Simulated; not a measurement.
Runs of the program on ScAs. Symmetry: Fm-3m, No. 225, cubic system. Conventional cell: a = 5.464 Å, b = 5.464 Å, c = 5.464 Å, α = 90.00°, β = 90.00°, γ = 90.00°. As (site symmetry m-3m) is surrounded by 6 Sc at 2.73 Å. Around Sc (site symmetry m-3m) lie 6 As at 2.73 Å.

```csv
task,level,potentials or basis,spin,cell,k mesh,cutoff (eV),smearing,basis error allowed,mesh quality,gap on the mesh (eV),pressure (GPa),relaxed volume (Å³/atom)
single point,PBE,"all-electron LAPW, scalar-relativistic",off,as given,4 × 4 × 4,197,fermi-dirac 0.03 eV,0.004 eV/atom,coarse,-,1.2,-
single point,PBE,"all-electron LAPW, scalar-relativistic",off,as given,8 × 8 × 8,234,gaussian 0.018 eV,0.001 eV/atom,not flagged,none,1.0,-
single point,PBE,"all-electron LAPW, scalar-relativistic",off,as given,8 × 8 × 8,234,gaussian 0.019 eV,0.001 eV/atom,not flagged,none,1.0,-
single point,PBE,"all-electron LAPW, scalar-relativistic",off,as given,8 × 8 × 8,234,gaussian 0.015 eV,0.001 eV/atom,not flagged,none,1.0,-
relaxation of cell and atoms,PBE+D3(BJ),"all-electron LAPW, scalar-relativistic",off,relaxed,8 × 8 × 8,-,fermi-dirac 0.05 eV,0.001 eV/atom,not flagged,-,0.0,19.78
single point,PBE,"all-electron LAPW, scalar-relativistic",off,as given,8 × 8 × 8,234,gaussian 0.011 eV,0.001 eV/atom,not flagged,none,1.0,-
single point,PBE,"all-electron LAPW, scalar-relativistic",off,as given,6 × 6 × 6,197,fermi-dirac 0.03 eV,0.004 eV/atom,coarse,none,1.1,-
single point,PBE,"all-electron LAPW, scalar-relativistic",off,as given,6 × 6 × 6,204,fermi-dirac 0.02 eV,0.003 eV/atom,coarse,none,1.1,-
band structure,RPBE,"all-electron LAPW, scalar-relativistic",off,as given,8 × 8 × 8,235,fermi-dirac 0.05 eV,0.001 eV/atom,not flagged,-,(b),-
relaxation of cell and atoms,PBEsol+D3(BJ),"all-electron LAPW, scalar-relativistic",off,relaxed,8 × 8 × 8,-,fermi-dirac 0.05 eV,0.001 eV/atom,not flagged,-,0.0,(a)
relaxation of cell and atoms,PBEsol+D4,"all-electron LAPW, scalar-relativistic",off,relaxed,8 × 8 × 8,-,fermi-dirac 0.05 eV,0.001 eV/atom,not flagged,-,0.0,19.43
band structure,PBE,"all-electron LAPW, relativistic spinors","SOC, no magnetisation",as given,6 × 6 × 6,235,fermi-dirac 0.05 eV,0.001 eV/atom,coarse,-,1.0,-
```

Question: Estimate the missing entries.

Answer: (a) 19.03; (b) 3.4.

Caveats: some runs use coarse meshes; the k mesh is thin for a metal, which can move the energy by tens of meV per atom (some runs).

A k mesh can miss the band edges, and rows without SOC leave out spin-orbit coupling on As.

A gap of «none» marks a metal or a gap under the smearing width.

The runs don't all hold the same shells in valence.

Wall times with 2 atoms in the input: PBE single point (7 runs), 2.1 to 6.7 s each; RPBE band structure, 10 s; PBE+D3(BJ) cell relaxation, 22 s; PBEsol+D3(BJ) cell relaxation, 25 s; PBEsol+D4 cell relaxation, 25 s; PBE band structure with spin-orbit coupling, 57 s. They ran on one thread of Arm Neoverse V1 or Intel Xeon Platinum 8259CL (Skylake/Cascade Lake). Launch command: `dft run input.yaml --threads 1 --pin off --max-ram 3072MiB --backend cpu --events-out ev --progress --plain --runs-dir out`. Each time covers all that its run computed. The hosts were shared with other jobs. The program was a development build.
